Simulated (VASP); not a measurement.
Runs of VASP 6.6.1 on MgAl2C2. Symmetry: P-3m1, No. 164, trigonal system. Conventional cell: a = 3.377 Å, b = 3.377 Å, c = 5.817 Å, α = 90.00°, β = 90.00°, γ = 120.00°. Around Al (site symmetry 3m) lie 4 C at 2.06 to 2.08 Å. Mg (site symmetry -3m) has 6 C at 2.49 Å as nearest neighbours. C (site symmetry 3m) has 4 Al at 2.06 to 2.08 Å as nearest neighbours. 

```csv
cell,target pressure,gap on the mesh (eV),pressure (GPa)
relaxed to 5 GPa,5 GPa,1.76,5.0
relaxed to 2 GPa,2 GPa,1.76,2.0
relaxed to 20 GPa,20 GPa,1.73,20.0
relaxed to 10 GPa,10 GPa,(a),10.0
relaxed to 30 GPa,30 GPa,1.70,30.0
```

Alike in all rows: task relaxation of cell and atoms; level PBEsol; potentials or basis VASP PAW PBE potentials, release 64 (Al, Mg, C); no spin polarisation; k mesh 7 × 7 × 4; cutoff (eV) 600; smearing fermi-dirac 0.05 eV.

Estimate the missing entries.

(a) 1.75.

Caveats: the cell is relaxed towards a set pressure, so the enthalpy falls and the energy may rise; the PAW data sets were made with another functional, which shifts forces and pressure a little; an odd mesh through Γ misses points on the zone boundary, where band edges often lie.

Timing: 5 timed runs behind this (PBEsol cell relaxation; inputs of 5 atoms) took 98 s to 3.7 min of wall time each (median 2.6 min), on one MPI rank of Intel Xeon Platinum 8375C (Ice Lake). Launch command: `mpirun -np 1 vasp_std > vasp.out`. The hosts were shared, so the times are rough.
